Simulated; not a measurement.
SbAs: what symmetry allows forces and stress to be

```yaml
crystal:
  lattice:
    - [2.03271, 1.17359, 3.71659]
    - [-2.03271, 1.17359, 3.71659]
    - [0.00000, -2.34718, 3.71659]
  atoms:
    - { symbol: Sb, position: [0.26105, 0.26105, 0.16519] }
    - { symbol: As, position: [0.77090, 0.77090, 0.77090] }
```

Computed with an electronic-structure code, DFT PBE, scalar-relativistic, plane waves, PAW.

Plane waves to 420 eV, a k mesh through Γ of 12×12×12 on the computed 2-atom cell and Gaussian smearing (0.10 eV); no spin polarisation.

This distorted cell has space group Cm, with 2 operations.

Problem. Without a calculation: in which directions can each atom feel a force?

Solution. A force must be left unchanged by every operation that keeps its atom in place, so it lies in the space that those operations leave fixed. Atoms that the group maps onto each other feel forces of one size.
```json
{"atom": "Sb1", "site symmetry": "m", "operations at the site": "2", "equivalent to atom": "1", "allowed force (Cartesian)": "in the plane normal to (1.00, 0.00, 0.00)"}
{"atom": "As2", "site symmetry": "m", "operations at the site": "2", "equivalent to atom": "2", "allowed force (Cartesian)": "in the plane normal to (1.00, 0.00, 0.00)"}
```

That leaves 4 independent force components of 6, tied by 2 conditions that the forces sum to zero, so 2 remain. A relaxation in this cell that keeps the symmetry moves the atoms in these directions alone.

Problem. And the stress tensor?

Solution. It must be invariant under the point group, which leaves 4 independent components: xz, xy vanish.

Problem. Do the computed values obey this?

Solution. Yes. Forces (eV/Å):
```
Sb1  0.000 -0.675  0.493
As2  0.000  0.675 -0.493
```

Stress (GPa, compression positive, xx yy zz yz xz xy): 3.47 1.54 1.11 -3.32 0.00 0.00. The program imposes the same operations on density, forces and stress, so this confirms the analysis and is no independent test of the calculation.

Time and hardware: the PBE single point behind this (2 atoms in its input) took 28 s of wall time on one thread (processor not recorded). The program was a development build.
